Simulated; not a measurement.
## K₂Si₃SnO₉: 41K nuclear quadrupole resonance

Cell: a Materials Project structure (computed, not necessarily an observed phase), atoms as given.

Space group R3:H (No. 146); a = 10.3283, c = 15.0102 Å, γ = 120.00°.

```
site  Wyckoff  site symmetry       x       y       z
  K1       9b              1  0.8904  0.3260  0.3362
  K2       3a             3.  0.0000  0.0000  0.5017
 Si5       9b              1  0.3193  0.2117  0.6628
 Si7       9b              1  0.6077  0.0094  0.4969
Sn11       3a             3.  0.0000  0.0000  0.2544
Sn12       3a             3.  0.0000  0.0000  0.7735
 O13       9b              1  0.8212  0.9564  0.8562
 O14       9b              1  0.9515  0.1349  0.6920
 O15       9b              1  0.1901  0.0933  0.1749
 O16       9b              1  0.0725  0.1865  0.3375
 O17       9b              1  0.7540  0.0418  0.5592
 O23       9b              1  0.9856  0.6423  0.3912
```

One atom of each set is listed; the run and its k-mesh use a cell of 30 atoms with edges of 7.78, 7.78, 7.78 Å.

Level of theory: DFT, PBE, plane waves and PAW, scalar-relativistic, 420 eV cutoff, Γ-centred 3×3×3 k-points, Fermi–Dirac smearing 0.02 eV.

41K: I = 3/2, Q = 73.40 mb (year-2017 value). Static lattice, zero field.

Q: Predict the zero-field 41K lines of each site.

A: For I = 3/2 there is one line, ν = (|C_Q|/2)(1 + η²/3)^½.

```csv
site,atoms,V_zz (10²¹ V/m²),C_Q (MHz),η,line frequencies (MHz)
K1,3,-1.80,-3.20,0.30,1.62
K2,1,-0.83,-1.48,0.00,0.738
```

Q: And for ³⁹K (I = 3/2, Q = 60.30 mb) on K1?

A: C_Q scales with Q to -2.63 MHz, with lines at 1.33 MHz.

An axis of threefold or higher order runs through K2, so V_zz lies along it and η is zero.

Cost: the run behind this (30 atoms in its input) took 88 s on one thread of Arm Neoverse V1. Command: `dft run input.yaml --threads 1 --pin off --max-ram 2560MiB --backend cpu --events-out ev --progress --plain --runs-dir out`. The host was shared, so the time is rough. The program was a development build.
